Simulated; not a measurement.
A run of the program:

input.yaml

```yaml
crystal:
  lattice:
    - [3.807, 0.0, 0.0]
    - [0.0, 3.807, 0.0]
    - [0.0, 0.0, 3.807]
  atoms:
    - { symbol: Cu, position: [0.004924, 0.002515, 0.496953] }
    - { symbol: Cu, position: [-0.006564, 0.498123, 0.00035] }
    - { symbol: Cu, position: [0.500218, 0.002183, -0.006708] }
    - { symbol: "N", position: [-0.003328, 0.002179, 0.012477] }
kpoints:
  mp_grid: { grid: [7, 7, 7] }
scf:
  occupations: { method: fermi_dirac, width: 0.05 }
hamiltonian:
  xc: pbe
  pseudopotentials: { kind: all_electron, lapw: { basis_error: 0.001 } }
output:
  forces: true
  stress: true
  eigenvalues: true
  populations: true
```

Potentials or basis: all-electron LAPW, scalar-relativistic.

Run with:

```sh
$ dft run input.yaml --threads 2 --pin off --max-ram 6144MiB --backend cpu --events-out ev --progress --plain --runs-dir out
```

Hardware: 2 threads of Intel(R) Xeon(R) Processor @ 2.50GHz (Skylake/Cascade Lake), on a shared host.

Problem. How long does it take, and how much memory?

Solution. It took 6.2 min on 2 threads of Intel(R) Xeon(R) Processor @ 2.50GHz (Skylake/Cascade Lake) (shared host), peak memory 1.2 GiB. Counts: scf iterations 14, plane waves 1309, k points 172, bands 39.
